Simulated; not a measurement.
# BN: a phonon run

Aim: a sound phonon run of BN. The structure is shown as the input types it.

The COD entry's cell or inner coordinates are ideal or old and differ from later refinements, so a difference from it is no clean test against experiment.

Computed with an electronic-structure code (DFT, PBEsol, PAW with the program's default frozen-core files, scalar-relativistic; harmonic phonons by linear response, unless a step's input says otherwise).

### Step 1. The starting structure

It takes space group P6_3/mmc (No. 194, hexagonal). Conventional cell: a = 4.733 Å, b = 4.733 Å, c = 13.258 Å, α = 90.00°, β = 90.00°, γ = 120.00°. B (site symmetry -6m2) is surrounded by 3 N at 2.73 Å. Around N (site symmetry -6m2) lie 3 B at 2.73 Å.

As a file:

```cif
data_structure
_symmetry_space_group_name_H-M 'P6_3/mmc'
_symmetry_Int_Tables_number 194
_cell_length_a 4.7325
_cell_length_b 4.7325
_cell_length_c 13.2581
_cell_angle_alpha 90.000
_cell_angle_beta 90.000
_cell_angle_gamma 120.000
_cell_volume 257.16
loop_
_atom_site_label
_atom_site_type_symbol
_atom_site_symmetry_multiplicity
_atom_site_Wyckoff_symbol
_atom_site_fract_x
_atom_site_fract_y
_atom_site_fract_z
_atom_site_occupancy
B1 B 2 c 0.33333 0.66667 0.25000 1
N1 N 2 d 0.33333 0.66667 0.75000 1
```

### Step 2. Input and run

The input, input.yaml:

```yaml
crystal:
  lattice:
    - [4.73254005, 0.0, 0.0]
    - [-2.36627002, 4.09849991, 0.0]
    - [0.0, 0.0, 13.25806128]
  atoms:
    - { symbol: B, position: [0.333333333333, 0.666666666667, 0.25] }
    - { symbol: B, position: [0.666666666667, 0.333333333333, 0.75] }
    - { symbol: "N", position: [0.333333333333, 0.666666666667, 0.75] }
    - { symbol: "N", position: [0.666666666667, 0.333333333333, 0.25] }
kpoints:
  mp_grid: { grid: [10, 10, 4] }
scf:
  occupations: { method: fixed }
  max_iter: 60
hamiltonian:
  xc: pbesol
  pseudopotentials: { kind: paw }
phonons:
  method: dfpt
  dielectric: true
  rigid_motions: translations
```

The run is started by

```console
> dft run input.yaml --threads 1 --pin off --max-ram 3072MiB --backend cpu --events-out ev --progress --plain --runs-dir out
```

What happens when this is run?

The program stopped with an error. The line that matters: «ε∞ and Z* need a gap, but bands filled by count overlap by 0.438029 eV on the k mesh, or with points off the mesh included. The figure reads 0.000000 also where such a point narrows the gap to 0.001 eV or less ...»

A unit slip: numbers in bohr are taken as ångström. The shortest distance in the input is 2.73 Å, between atoms 1 (B) and 4 (N).

Fix: divide the lengths by 1.8897.

Cost: of two timed runs behind this (1 unconverged or failed), the shorter lasted 34 s of wall time and the longer 42 s, on one thread of Intel Xeon Platinum 8488C (Sapphire Rapids). The hosts were shared, so the times are rough. The program was a development build.
